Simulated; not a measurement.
BaPb: what changed settings do

The reference input for the program (plane-wave DFT with PAW):

```yaml
crystal:
  lattice:
    - [2.6939835951, -6.3941090048, 0.0]
    - [2.6939835951, 6.3941090048, 0.0]
    - [0.0, 0.0, 4.89468292]
  atoms:
    - { symbol: Ba, position: [0.86697272, 0.13302728, 0.75] }
    - { symbol: Ba, position: [0.13302728, 0.86697272, 0.25] }
    - { symbol: Pb, position: [0.57702926, 0.42297074, 0.75] }
    - { symbol: Pb, position: [0.42297074, 0.57702926, 0.25] }
basis:
  ecutwfc: 420
kpoints:
  mp_grid: { grid: [4, 4, 4] }
hamiltonian:
  xc: pbe
scf:
  occupations: { method: gaussian, width: 0.1 }
output:
  forces: true
  stress: true
  eigenvalues: true
```

Command:

```bash
dft run input.yaml --threads 1 --pin off --max-ram 1331MiB --backend cpu --events-out ev --progress --plain --runs-dir out
```

The run converges in 6 SCF iterations on 21 irreducible k-points: pressure 0.34 GPa, largest force 0.050 eV/Å, no gap.

The inputs are trials, many of them unsound on purpose. Their numbers show the effect of the settings and aren't properties of the material. Each trial's input is given as a difference from the reference's; energies are extrapolated to zero smearing where there is one, and pressure is positive in compression. Charged cells sit in a uniform background, and their pressures hang on that convention.

Trial 1:

```diff
 kpoints:
-  mp_grid: { grid: [4, 4, 4] }
+  mp_grid: { kspacing: 1.0 }
```

What does the program give?

The run converges in 7 SCF iterations on 6 irreducible k-points: energy 2.18 meV per atom above the reference, pressure 0.07 GPa, largest force 0.524 eV/Å.

Trial 2 (volume scaled):

```diff
 crystal:
   lattice:
-    - [2.6939835951, -6.3941090048, 0.0]
-    - [2.6939835951, 6.3941090048, 0.0]
-    - [0.0, 0.0, 4.89468292]
+    - [2.711825066, -6.4364553316, 0.0]
+    - [2.711825066, 6.4364553316, 0.0]
+    - [0.0, 0.0, 4.9270989834]
 basis:
-  ecutwfc: 420
+  ecutwfc: 150
+  ecutrho_ratio: 4
 kpoints:
-  mp_grid: { grid: [4, 4, 4] }
+  mp_grid: { grid: [5, 4, 1] }
 scf:
-  occupations: { method: gaussian, width: 0.1 }
+  occupations: { method: tetrahedron }
+  lower_state_search: "off"
 output:
+  populations: true
```

What does the program give?

The run converges in 8 SCF iterations on 11 irreducible k-points: energy 19.00 eV per atom above the reference, pressure 2.03 GPa (unreliable at so low a cutoff), largest force 0.346 eV/Å (unreliable too), gap on the sampled k-points 0.10 eV (the reference is a metal, so it comes from the sampling or the changed settings). It warns that the printed bands weren't solved further after the SCF; that the cutoff lies under the recommended one, 420 eV for these potentials; that the mesh lowers the symmetry; that forces and stress under tetrahedra may miss the energy's slope.

Trial 3:

```diff
 crystal:
   atoms:
-    - { symbol: Pb, position: [0.57702926, 0.42297074, 0.75] }
+    - { symbol: Pb, position: [0.57702926, 0.42297074, 0.75], spin: -2.0 }
 basis:
-  ecutwfc: 420
+  ecutwfc: 640
 kpoints:
-  mp_grid: { grid: [4, 4, 4] }
+  mp_grid: { kspacing: 1.1 }
 hamiltonian:
-  xc: pbe
+  xc: lda
 scf:
+  lower_state_search: "off"
 output:
+  populations: true
+magnetization:
+  spin_polarized: true
```

What does the program give?

The run converges in 15 SCF iterations on 6 irreducible k-points: pressure -2.60 GPa, largest force 0.714 eV/Å, cell moment 0.00 μB. It warns that the starting moments were lost.

Trial 4:

```diff
 basis:
-  ecutwfc: 420
+  ecutwfc: 480
 kpoints:
-  mp_grid: { grid: [4, 4, 4] }
+  mp_grid: { grid: [1, 1, 1], shift: [0.5, 0.5, 0] }
```

What happens?

The run converges in 8 SCF iterations on 1 irreducible k-point: energy 992 meV per atom above the reference, pressure 5.15 GPa, largest force 2.238 eV/Å, gap on the sampled k-points 0.61 eV (the reference is a metal, so it comes from the sampling or the changed settings).

Trial 5:

```diff
 crystal:
+  symmetry: { detect: false }
 basis:
-  ecutwfc: 420
+  ecutwfc: 270
 kpoints:
-  mp_grid: { grid: [4, 4, 4] }
+  mp_grid: { grid: [1, 1, 1], shift: [0.5, 0.5, 0.5] }
 hamiltonian:
-  xc: pbe
+  xc: revpbe
 scf:
-  occupations: { method: gaussian, width: 0.1 }
+  occupations: { method: methfessel_paxton, width: 0.03 }
+magnetization:
+  spin_polarized: true
+  initial_magnetization: 3.0
```

How does this run end?

The run converges in 14 SCF iterations on 1 irreducible k-point: pressure -2.04 GPa, largest force 1.383 eV/Å, gap on the sampled k-points 1.70 eV (the reference is a metal, so it comes from the sampling or the changed settings), cell moment 0.00 μB. It warns that the cutoff lies under the recommended one, 420 eV for these potentials; that the starting moments were lost; that the state wasn't tested for a lower one. Forces of revPBE on these PAW sets can be off by 10 %.

Trial 6:

```diff
 scf:
-  occupations: { method: gaussian, width: 0.1 }
+  occupations: { method: tetrahedron_uncorrected }
```

What does the program give?

The run converges in 8 SCF iterations on 21 irreducible k-points: energy 4.23 meV per atom above the reference, pressure 0.25 GPa, largest force 0.099 eV/Å, no gap. It warns that the printed bands weren't solved further after the SCF.

Trial 7:

```diff
 basis:
-  ecutwfc: 420
+  ecutwfc: "9 Ha"
 hamiltonian:
-  xc: pbe
+  xc: blyp
 scf:
+  convergence: { dr2_threshold: "1e-11 eV" }
```

How does this run end?

The run converges in 12 SCF iterations on 21 irreducible k-points: pressure 2.22 GPa (unreliable at so low a cutoff), largest force 0.239 eV/Å (unreliable too), no gap. It warns that the cutoff lies under the recommended one, 420 eV for these potentials. Forces of BLYP on these PAW sets can be off by 10 %.

Trial 8:

```diff
 basis:
-  ecutwfc: 420
+  ecutwfc: 250
 scf:
+  max_iter: 30
+  convergence: { dr2_threshold: "1e-4 eV" }
 output:
-  eigenvalues: true
+  eigenvalues: false
```

How does this run end?

The run converges in 6 SCF iterations on 21 irreducible k-points: energy 378 meV per atom above the reference, pressure 0.54 GPa (unreliable at so low a cutoff), largest force 0.038 eV/Å (unreliable too). It warns that the cutoff lies under the recommended one, 420 eV for these potentials; that the SCF threshold is loose for the forces; that the SCF threshold is loose for the stress.

Trial 9 (volume scaled):

```diff
 crystal:
   lattice:
-    - [2.6939835951, -6.3941090048, 0.0]
-    - [2.6939835951, 6.3941090048, 0.0]
-    - [0.0, 0.0, 4.89468292]
+    - [2.8548103805, -6.7758277348, 0.0]
+    - [2.8548103805, 6.7758277348, 0.0]
+    - [0.0, 0.0, 5.1868881587]
 kpoints:
-  mp_grid: { grid: [4, 4, 4] }
+  mp_grid: { kspacing: 0.76 }
 hamiltonian:
-  xc: pbe
+  xc: pbesol
 scf:
-  occupations: { method: gaussian, width: 0.1 }
+  occupations: { method: fixed }
+  max_iter: 94
```

What does the program give?

The run converges in 7 SCF iterations on 6 irreducible k-points: pressure -4.19 GPa, largest force 0.892 eV/Å, no gap. It warns that bands overlap at the filling; that the bands looked metallic on the way.

Trial 10:

```diff
 kpoints:
-  mp_grid: { grid: [4, 4, 4] }
+  mp_grid: { grid: [1, 1, 3] }
 scf:
-  occupations: { method: gaussian, width: 0.1 }
+  occupations: { method: fermi_dirac, width: 0.23 }
+  mixing:
+    algorithm: msr1
+    beta: 0.83
+    ndim: 12
+    preconditioner: local_kerker
+  initial_density: { chi_scale: 0, normalization: atom }
+  max_iter: 82
 output:
-  forces: true
+  forces: false
```

What does the program give?

The run converges in 7 SCF iterations on 2 irreducible k-points: energy 277 meV per atom above the reference, pressure -0.79 GPa, no gap.

Trial 11 (origin moved):

```diff
 crystal:
   atoms:
-    - { symbol: Ba, position: [0.86697272, 0.13302728, 0.75] }
-    - { symbol: Ba, position: [0.13302728, 0.86697272, 0.25] }
-    - { symbol: Pb, position: [0.57702926, 0.42297074, 0.75] }
-    - { symbol: Pb, position: [0.42297074, 0.57702926, 0.25] }
+    - { symbol: Ba, position: [1.15897272, 0.40302728, 1.104] }
+    - { symbol: Ba, position: [0.42502728, 1.13697272, 0.604] }
+    - { symbol: Pb, position: [0.86902926, 0.69297074, 1.104] }
+    - { symbol: Pb, position: [0.71497074, 0.84702926, 0.604] }
+total_charge: 2
 basis:
-  ecutwfc: 420
+  ecutwfc: "15 Ha"
 kpoints:
-  mp_grid: { grid: [4, 4, 4] }
+  mp_grid: { grid: [2, 2, 2] }
 scf:
-  occupations: { method: gaussian, width: 0.1 }
+  occupations: { method: fermi_dirac, width: "600 K" }
+  n_extra_bands: 2
+  mixing:
+    algorithm: broyden
+    ndim: 12
+    preconditioner: kerker_dos
+    globalisation: backtrack
+  initial_density: { chi_scale: 0, normalization: atom }
+  max_iter: 68
```

What does the program give?

The run converges in 19 SCF iterations on 6 irreducible k-points: pressure 7.53 GPa (with the neutralising background of the charged cell), largest force 0.295 eV/Å, no gap. It warns that the cutoff lies under the recommended one, 420 eV for these potentials.

Trial 12:

```diff
 scf:
-  occupations: { method: gaussian, width: 0.1 }
+  occupations: { method: fermi_dirac, width: "100 K" }
```

What does the program give?

The run converges in 6 SCF iterations on 21 irreducible k-points: energy 0.45 meV per atom above the reference, pressure 0.35 GPa, largest force 0.048 eV/Å, no gap.

Wall time of the runs with 4 atoms in the input: revPBE single point, 4 s; PBE single point (9 runs), 2.7 to 14 s each; PBEsol single point, 6.5 s; BLYP single point, 9.3 s; LDA single point, 26 s. They ran on one thread (processor not recorded). Each time covers all that its run computed. The program was a development build.
